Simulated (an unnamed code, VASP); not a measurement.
# B27P27H (start site: H_i (antibonding, by P)): VASP beside the unnamed code, part 2 of 2

Wanted: the spread between two codes on one cell, functional and k mesh. Of the first pair: The structure shown is the start of the unnamed-code relaxation below; VASP solves that cell, so the two are compared at the walk's first step.

VASP 6.6.1 and the unnamed code.

So far. Step 3 (VASP: single point, r2SCAN, start cell, pair 1): The run ends at a pressure of -9.42 GPa, with forces up to 3.0 eV/Å.

## (4) Differences

Known differences besides the potentials themselves: VASP keeps PBE cores, the unnamed code makes them for the functional; fixed occupations in the unnamed code, narrow Gaussian smearing in VASP; the cutoff is 500 eV in the unnamed code and 460 eV in VASP (PREC = Accurate, projectors in real space). Total energies have different zeros and are not compared.

Forces on 8 of the 55 atoms, those with the largest forces and the largest differences (eV/Å; atoms numbered as in POSCAR):

```tsv
atom	unnamed code x, y, z	VASP x, y, z
B2	1.466, 0.175, 0.334	1.463, 0.175, 0.334
B15	-1.019, 1.330, -0.509	-1.013, 1.328, -0.501
B18	0.111, -0.334, -0.165	0.117, -0.327, -0.157
P32	1.272, -0.373, 0.554	1.237, -0.410, 0.515
P40	0.603, -1.148, 0.908	0.599, -1.144, 0.907
P41	1.086, 0.952, 0.327	1.083, 0.946, 0.327
P43	0.182, -0.208, 1.379	0.182, -0.209, 1.380
H55	-1.802, -1.741, -1.767	-1.795, -1.729, -1.756
```

The forces differ by 6.2 meV/Å r.m.s., which is 1.0 % of the r.m.s. force of 0.637 eV/Å (both taken over all components). The cell carries a charge of -1 e against a uniform background, so its pressure also hangs on how the neutralising background is counted, and in a defect's cell a gap may be the spacing between its levels.

## (5) the unnamed code: relaxation, r2SCAN

This run makes the geometry at which the two programs are then compared.

The structure compared here is the end of the unnamed-code relaxation.

This is the run of step 2 again, met here at its other cell.

## (6) VASP: single point, r2SCAN, relaxed atoms in a fixed cell, pair 2

The same cell, functional and mesh now go to VASP, with its own data sets.

The input, INCAR:

```
SYSTEM = B27P27H
PREC = Accurate
ENCUT = 460
EDIFF = 1E-06
NELM = 120
ISMEAR = 0
SIGMA = 0.01
LREAL = Auto
ALGO = Normal
METAGGA = R2SCAN
LASPH = .TRUE.
NELECT = 218
NBANDS = 152
LORBIT = 11
LWAVE = .FALSE.
LCHARG = .FALSE.
ISIF = 2
ISYM = 0
GGA_COMPAT = .FALSE.
EFERMI = MIDGAP
LMIXTAU = .TRUE.
KPAR = 4
```

The input, POSCAR:

```
B27P27H
1.0
    0.0000000000      7.0086929100      7.0086929100
    7.0086929100      0.0000000000      7.0086929100
    7.0086929100      7.0086929100      0.0000000000
B P H
27 27 1
Direct
    0.0007837786      0.0010917604      0.0006149916
    0.0006745105      0.0004694065      0.3339954251
    0.0007655041      0.0010863423      0.6667371054
    0.0006546500      0.3344689356      0.0000340768
    0.0006787190      0.3345004015      0.3340744436
    0.9988527368      0.3327013681      0.6689950679
    0.0007717845      0.6671852019      0.0006122768
    0.9988660956      0.6694387037      0.3322636749
    0.9990253306      0.6691740077      0.6687313503
    0.3333467223      0.0011044419      0.0006210629
    0.3334072708      0.0010641212      0.3341041361
    0.3331581823      0.0032566619      0.6665038889
    0.3333599918      0.3346146148      0.0006013491
    0.3356464440      0.3327065743      0.3322037827
    0.3353907357      0.3328603575      0.6687437154
    0.3331599281      0.6669961453      0.0027074756
    0.3353755596      0.6691846811      0.3323914986
    0.3330649061      0.6668965441      0.6664448919
    0.6671779306      0.0009772818      0.0005173905
    0.6672653022      0.0010779809      0.3341385463
    0.6672898556      0.0010912683      0.6667191809
    0.6672526952      0.3346230995      0.0005993576
    0.6666688531      0.3344808176      0.3340187970
    0.6672564990      0.3345695852      0.6667400208
    0.6672713308      0.6671672118      0.0006330094
    0.6672350455      0.6672132715      0.3341385890
    0.6693571833      0.6669960249      0.6665438911
    0.2513199401      0.2505954831      0.2501453412
    0.2483487124      0.2573970314      0.5817011180
    0.2512901984      0.2505336211      0.9170261614
    0.2483830096      0.5821669242      0.2568638098
    0.2485785419      0.5823602872      0.5819363343
    0.2510108545      0.5848162513      0.9166827003
    0.2512702709      0.9174503834      0.2501161643
    0.2509997169      0.9171434448      0.5843816935
    0.2510134628      0.9170353839      0.9165952108
    0.5837245540      0.2505672733      0.2501373131
    0.5836732505      0.2505489032      0.5846433719
    0.5836932903      0.2513085050      0.9170417689
    0.5836703886      0.5850715417      0.2501102855
    0.5833060250      0.5848263457      0.5843684420
    0.5832236473      0.5848181482      0.9165940481
    0.5836697406      0.9174919859      0.2508732731
    0.5832132121      0.9170468958      0.5843771402
    0.5836708645      0.9174885929      0.9170430990
    0.9171267168      0.2509371904      0.2505093385
    0.9168012743      0.2505898956      0.5846763591
    0.9167761672      0.2505611410      0.9170717818
    0.9167799795      0.5851151090      0.2501673732
    0.9234616908      0.5821889446      0.5817537380
    0.9167365174      0.5850768386      0.9170372181
    0.9167826158      0.9175111807      0.2501417410
    0.9167354651      0.9174621782      0.5846523814
    0.9174843875      0.9175067191      0.9170517830
    0.1663036361      0.4999526771      0.4996443816
```

The input, KPOINTS:

```
Points of the shifted mesh
8
Reciprocal
 0.2500000000  0.2500000000  0.2500000000 1
 0.2500000000  0.2500000000  0.7500000000 1
 0.2500000000  0.7500000000  0.2500000000 1
 0.2500000000  0.7500000000  0.7500000000 1
 0.7500000000  0.2500000000  0.2500000000 1
 0.7500000000  0.2500000000  0.7500000000 1
 0.7500000000  0.7500000000  0.2500000000 1
 0.7500000000  0.7500000000  0.7500000000 1
```

PAW data sets: B, P and H (PBE family, release 64).

Command:

```bash
$ mpirun -np 8 vasp_std
```

Numbers of over 12 decimals in the logs are rounded to 6 here.

What it wrote:

```text
[banner, memory and clock lines left out]
running    8 mpi-ranks, on    1 nodes
[...]
[... a notice as in an earlier step ...]

 [... a notice as in an earlier step ...]

 LDA part: xc-table for (None), standard interpolation
 POSCAR, INCAR and KPOINTS ok, starting setup
[...]
entering main loop
       N       E                     dE             d eps       ncg     rms          rms(c)
DAV:   1     0.500129414126E+03    0.50013E+03   -0.90572E+04  2432   0.119E+03
DAV:   2    -0.443643025278E+03   -0.94377E+03   -0.89197E+03  2952   0.211E+02
DAV:   3    -0.505615616565E+03   -0.61973E+02   -0.61110E+02  3040   0.507E+01
DAV:   4    -0.506959078689E+03   -0.13435E+01   -0.13336E+01  3064   0.797E+00
DAV:   5    -0.506993921220E+03   -0.34843E-01   -0.34758E-01  3048   0.119E+00BRMIX: very serious problems
 the old and the new charge density differ
 old charge density:   217.00000 new  218.00000
BRMIX: very serious problems
 the old and the new charge density differ
 old charge density:   217.00000 new  218.00000
BRMIX: very serious problems
 the old and the new charge density differ
 old charge density:   217.00000 new  218.00000
BRMIX: very serious problems
 the old and the new charge density differ
 old charge density:   217.00000 new  218.00000
    0.367E+01
DAV:   6    -0.479730745339E+03    0.27263E+02   -0.22256E+01  2824   0.969E+00    0.224E+01
DAV:   7    -0.451897422541E+03    0.27833E+02   -0.58352E+00  3048   0.584E+00    0.487E+00
DAV:   8    -0.456397995502E+03   -0.45006E+01   -0.93453E+00  2664   0.722E+00    0.209E+00
DAV:   9    -0.458440846111E+03   -0.20429E+01   -0.11773E+00  2680   0.317E+00    0.136E+00
[...]
DAV:  21    -0.458463969320E+03    0.25671E-05   -0.16892E-07  1488   0.140E-03    0.932E-03
DAV:  22    -0.458463967081E+03    0.22395E-05   -0.20086E-06  1784   0.446E-03    0.182E-02
DAV:  23    -0.458463967970E+03   -0.88917E-06   -0.33700E-07  1456   0.188E-03
   1 F= -.45846397E+03 E0= -.45846397E+03  d E =0.000000E+00
```

Parts of OUTCAR (step 6):

```text
  Total      -44.2255360    -44.2113231    -44.2183535     -1.0568594     -1.0581801     -1.0528650
  in kB     -102.9064503   -102.8733789   -102.8897376     -2.4591595     -2.4622325     -2.4498653
  external PRESSURE =    -102.8898556 kB  Pullay stress =       0.0000000 kB

 POSITION                                       TOTAL-FORCE (eV/Angst)
 -----------------------------------------------------------------------------------
      0.01196      0.00980      0.01315         0.000003      0.002781     -0.002336
      2.34416      2.34560      0.00802         0.008415     -0.002127      0.001340
      4.68057      4.67832      0.01298        -0.002079      0.002406     -0.004326
      2.34443      0.00483      2.34878         0.002803      0.004262     -0.005036
      4.68584      2.34618      2.34917        -0.004810     -0.002538     -0.002242
      7.02058     11.68943      9.33245         0.002599      0.004596      0.006084
      4.68039      0.00970      4.68151         0.001592     -0.001366      0.000593
      7.02062      9.32948     11.69264         0.001150      0.006621      0.002962
      9.37697     11.68879     11.69190        -0.008420      0.003346      0.001000
      0.01209      2.34068      2.34407        -0.002997      0.004333     -0.002927
      2.34909      4.67838      2.34421         0.001754      0.001225     -0.005500
      4.69415      7.00632      2.35783        -0.002234      0.010772     -0.004398
      2.34943      2.34063      4.68163        -0.004770      0.003848     -0.000607
      4.66015      4.68076      4.68428         0.006107      0.005974      0.000971
[...]
-----------------------------------------------------------------------------------
    total drift:                               -0.023118     -0.010178     -0.005915

  FREE ENERGIE OF THE ION-ELECTRON SYSTEM (eV)
  ---------------------------------------------------
  free  energy   TOTEN  =      -458.4639679701 eV

  energy  without entropy=     -458.4639679701  energy(sigma->0) =     -458.46396797

[... 1 part as in an earlier step ...]

[... 1 further part left out ...]
```

The run ends at a pressure of -10.29 GPa, with forces up to 0.033 eV/Å.

## (7) Differences

The two programs side by side:

```tsv
quantity	unnamed code	VASP	difference
gap on the k mesh (eV)	1.315	1.323	-0.008
```

The largest component of a force difference here is 7 meV/Å. A gap on the mesh is an upper bound, since the band edges may lie between its points. The cell carries a charge of -1 e against a uniform background, so its pressure also hangs on how the neutralising background is counted, and in a defect's cell a gap may be the spacing between its levels.

## (8) Summary of results

```yaml
r_m_s_force_difference_single_point_r2scan_start_cell_pair_1: 0.97 % of the r.m.s. force
difference_in_gap_on_the_k_mesh_single_point_r2scan_relaxed_atoms_in_a_fixed_cell_pair_2: -0.0084 eV
```

In words: The r.m.s. force difference is 0.97 % of the r.m.s. force (single point, r2SCAN, start cell, pair 1), within the 3 % picked in this series as the mark of a large difference. Such differences can come from data sets, numerical settings and the points named under the comparisons, not from the functional's error against experiment.

[Lines on the potential files, build, host, timing and source positions are cut from VASP's logs without a mark.]

[Logs are printed without paths, hosts, clocks, repeated set-up lines and the standing remarks that a program may print on its own settings, such as how far it seeks lower states.]

[Hosts, paths, dates, database ids (printed as entryN), source tags and the programs' standing remarks are cut or masked in the printed files.]

[VASP runs that did not converge can be left out without a line of their own.]
